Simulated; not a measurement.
**GaH3O3: field gradients at two levels of theory**

Cell: a computed structure from the Materials Project (it need not be an observed phase), taken as it stands.

```cif
data_GaH3O3
_symmetry_space_group_name_H-M 'R-3:H'
_symmetry_Int_Tables_number 148
_cell_length_a 10.5632
_cell_length_b 10.5632
_cell_length_c 6.3858
_cell_angle_alpha 90.000
_cell_angle_beta 90.000
_cell_angle_gamma 120.000
loop_
_atom_site_label
_atom_site_type_symbol
_atom_site_symmetry_multiplicity
_atom_site_Wyckoff_symbol
_atom_site_fract_x
_atom_site_fract_y
_atom_site_fract_z
Ga1 Ga 9 d 0.3333 0.1667 0.1667
Ga2 Ga 3 b 0.0000 0.0000 0.5000
H5 H 18 f 0.6955 0.9389 0.4884
H6 H 18 f 0.1864 0.0715 0.7709
O17 O 18 f 0.6058 0.8906 0.5751
O18 O 18 f 0.1471 0.9848 0.6772
```

One atom of each set is listed; the run and its k-mesh use a cell of 28 atoms with edges of 6.46, 6.46, 6.46 Å.

First run. Computed with an electronic-structure code: DFT, PBE, plane waves and PAW, scalar-relativistic, 420 eV cutoff, Γ-centred 4×4×4 k-points, Fermi–Dirac smearing 0.02 eV.

```csv
site,V_zz (10²¹ V/m²),η
Ga1,2.60,0.29
Ga2,-0.71,0.00
H5,3.15,0.07
H6,2.94,0.09
O17,-8.88,0.81
O18,-8.85,0.56
```

Second run. The same atoms and settings, except that the functional is r2SCAN and the cutoff is 500 eV.

**Question.** Given the first result, estimate the second.

**Answer.** 

```tsv
site	V_zz	η	change of V_zz
Ga1	2.64	0.30	+0.04
Ga2	-0.61	0.00	+0.10
H5	3.06	0.07	-0.09
H6	2.85	0.10	-0.09
O17	-9.09	0.88	-0.21
O18	-8.97	0.63	-0.12
```

The largest change of V_zz is on O17, from -8.88 to -9.09. In per cent, |V_zz| changes by -15 to +2 on Ga, -3 on H, +1 to +2 on O (all sites that start above 0.5).

For the first run: At this cell the PBE pressure is 6 GPa, so with PBE the cell would grow if it were relaxed. The entry's cell may itself be off. The largest force is 0.3 eV/Å, so the atoms aren't at the calculated equilibrium and relaxing them would move these values.

Of two timed runs behind this (inputs of 28 atoms), the shorter needed 34 s of wall time and the longer 57 s, on one thread of Arm Neoverse V1. Launch command: `dft run input.yaml --threads 1 --pin off --max-ram 2560MiB --backend cpu --events-out ev --progress --plain --runs-dir out`. The hosts were shared with other jobs. The program was a development build.
